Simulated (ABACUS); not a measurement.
# SnS2 (Berndtite-2T) (P-3m1) in ABACUS: further runs, part 2 of 2

ABACUS 3.10.1.

**4. Equation of state, HLE16, 21.09 Å³/atom (volume scaled by 0.94)**

INPUT

```
INPUT_PARAMETERS
suffix              SnS2
calculation         scf
basis_type          pw
pseudo_dir          ./
symmetry            1
dft_functional      GGA_XC_HLE16
ecutwfc             73
pseudo_rcut         10
nspin               1
nbands              17
ks_solver           dav
smearing_method     fd
smearing_sigma      0.00367493
scf_thr             1e-08
scf_nmax            100
mixing_type         broyden
mixing_beta         0.7
cal_force           1
cal_stress          1
kpar                4
```

STRU

```
ATOMIC_SPECIES
Sn 118.7100 Sn.upf
S 32.0600 S.upf

LATTICE_CONSTANT
1.8897261246

LATTICE_VECTORS
3.5647138496 0.0000000000 0.0000000000
-1.7823569248 3.0871327510 0.0000000000
0.0000000000 0.0000000000 5.7482112859

ATOMIC_POSITIONS
Direct

Sn
0.0
1
0.0000000000 0.0000000000 0.0000000000 1 1 1

S
0.0
2
0.6666666667 0.3333333333 0.7500000000 1 1 1
0.3333333333 0.6666666667 0.2500000000 1 1 1
```

KPT

```
K_POINTS
0
Gamma
6 6 4 0 0 0
```

Potentials or basis: PseudoDojo NC SR 0.4.1 PBE standard, plane waves.

On the command line:

```sh
> OMP_NUM_THREADS=1 mpirun -np 4 abacus > log
```

running log:

```text
ABACUS v3.10.1

               Atomic-orbital Based Ab-initio Computation at UStc

 ------------------------------------------------------------------------------------

 READING GENERAL INFORMATION
                           global_out_dir = OUT.SnS2/
                           global_in_card = INPUT
                               pseudo_dir = ./
                              orbital_dir =
                                    DSIZE = 4
                                    GSIZE = 1

 READING UNITCELL INFORMATION
                                    ntype = 2
                  lattice constant (Bohr) = 1.88973
              lattice constant (Angstrom) = 1

 READING ATOM TYPE 1
                               atom label = Sn
                      L=0, number of zeta = 1
                      L=1, number of zeta = 1
[... 378 lines left out ...]
       4       -18.7764      0.0138889
       5       -18.7764      0.0138889
       6       -9.03178      0.0138889
[... 9 lines left out ...]
      16        11.1897    2.51446e-46
[... 83 lines left out ...]
       5       -18.7490       0.166667
       6       -7.17296       0.166667
[... 9 lines left out ...]
      16        12.1527    1.30383e-53
      17        12.6715    4.06640e-58

------------------------------------------------------------------------------------------
 TOTAL-FORCE (eV/Angstrom)
------------------------------------------------------------------------------------------
                       Sn1         0.0000000000         0.0000000000         0.0000000000
                        S1         0.0000000000         0.0000000000         1.4087857678
                        S2         0.0000000000         0.0000000000        -1.4087857678
------------------------------------------------------------------------------------------

----------------------------------------------------------------
 TOTAL-STRESS (KBAR)
----------------------------------------------------------------
       -47.3407472958         0.0000000000         0.0000000000
         0.0000000000       -47.3407472951         0.0000000000
         0.0000000000        -0.0000000000       -35.0040822762
----------------------------------------------------------------
 TOTAL-PRESSURE: -43.228526 KBAR

 --------------------------------------------
 !FINAL_ETOT_IS -2935.5842888939041586 eV
 --------------------------------------------
```

What came out:

| Item | Value |
| --- | --- |
| Free energy | -2935.5843 eV |
| Pressure | -4.3 GPa |
| Largest force | 1.409 eV/Å |
| Band gap on the k mesh | 2.14 eV, indirect (least direct gap 2.65 eV) |

Caveat: the potentials were made for a functional far from this one; the potentials were made for another functional, which shifts forces and pressure; spin-orbit coupling is left out, which moves the levels of the heavy elements.

**5. Equation of state, HLE16, 21.98 Å³/atom (volume scaled by 0.98)**

INPUT is that of step 4.

Changes to STRU since step 4:

```diff
@@ -8,5 +8,5 @@
 LATTICE_VECTORS
-3.5647138496 0.0000000000 0.0000000000
--1.7823569248 3.0871327510 0.0000000000
-0.0000000000 0.0000000000 5.7482112859
+3.6145764453 0.0000000000 0.0000000000
+-1.8072882227 3.1303150256 0.0000000000
+0.0000000000 0.0000000000 5.8286162630
```

KPT is that of step 4.

On the command line:

```sh
> OMP_NUM_THREADS=1 mpirun -np 4 abacus > log
```

It converged, with:

| Item | Value |
| --- | --- |
| Free energy | -2935.4854 eV |
| Pressure | -7.4 GPa |
| Largest force | 1.768 eV/Å |
| Band gap on the k mesh | 2.04 eV, indirect (least direct gap 2.51 eV) |

Caveat: the potentials were made for a functional far from this one; the potentials were made for another functional, which shifts forces and pressure; spin-orbit coupling is left out, which moves the levels of the heavy elements.

**6. Equation of state, HLE16, 22.88 Å³/atom (volume scaled by 1.02)**

INPUT is that of step 5.

Changes to STRU since step 5:

```diff
@@ -8,5 +8,5 @@
 LATTICE_VECTORS
-3.6145764453 0.0000000000 0.0000000000
--1.8072882227 3.1303150256 0.0000000000
-0.0000000000 0.0000000000 5.8286162630
+3.6631000401 0.0000000000 0.0000000000
+-1.8315500200 3.1723376913 0.0000000000
+0.0000000000 0.0000000000 5.9068620597
```

KPT is that of step 5.

Potentials or basis: PseudoDojo NC SR 0.4.1 PBE standard, plane waves.

On the command line:

```sh
> OMP_NUM_THREADS=1 mpirun -np 4 abacus > log
```

The run converged. Its results:

| Quantity | Value |
| --- | --- |
| Free energy | -2935.3415 eV |
| Pressure | -9.7 GPa |
| Largest force | 2.057 eV/Å |
| Band gap on the k mesh | 1.92 eV, indirect (least direct gap 2.38 eV) |

Caveat: the potentials were made for a functional far from this one; the potentials were made for another functional, which shifts forces and pressure; spin-orbit coupling is left out, which moves the levels of the heavy elements.

**7. Equation of state, HLE16, 23.78 Å³/atom (volume scaled by 1.06)**

INPUT is that of step 6.

Changes to STRU since step 6:

```diff
@@ -8,5 +8,5 @@
 LATTICE_VECTORS
-3.6631000401 0.0000000000 0.0000000000
--1.8315500200 3.1723376913 0.0000000000
-0.0000000000 0.0000000000 5.9068620597
+3.7103710608 0.0000000000 0.0000000000
+-1.8551855304 3.2132755961 0.0000000000
+0.0000000000 0.0000000000 5.9830880420
```

KPT is that of step 6.

On the command line:

```sh
> OMP_NUM_THREADS=1 mpirun -np 4 abacus > log
```

It converged, with:

```yaml
Free_energy: -2935.1635 eV
Pressure: -11.5 GPa
Largest_force: 2.293 eV/Å
Band_gap_on_the_k_mesh: 1.81 eV, indirect (least direct gap 2.19 eV)
```

Caveat: the potentials were made for a functional far from this one; the potentials were made for another functional, which shifts forces and pressure; spin-orbit coupling is left out, which moves the levels of the heavy elements.

**8. Equation of state, HLE16**

Potentials or basis: PseudoDojo NC SR 0.4.1 PBE standard, plane waves.

This step only gathers the single runs of the series.

What came out:

```yaml
Equilibrium_volume: "20.13 Å³/atom (rough: see the caveat)"
Bulk_modulus_at_fixed_shape_and_positions: 104 GPa (rough)
```

Energy against volume, from the lowest point:
```csv
volume (Å³/atom),energy (meV/atom)
21.086,0.00
21.983,32.98
22.880,80.93
23.778,140.26
```

Caveat: the potentials were made for a functional far from this one; the minimum lies near or beyond the end of the volumes run; the cell was scaled at fixed shape and fractional positions, which overstates the stiffness of a crystal with free parameters, most of all of layers and chains; the potentials were made for another functional, which shifts forces and pressure.
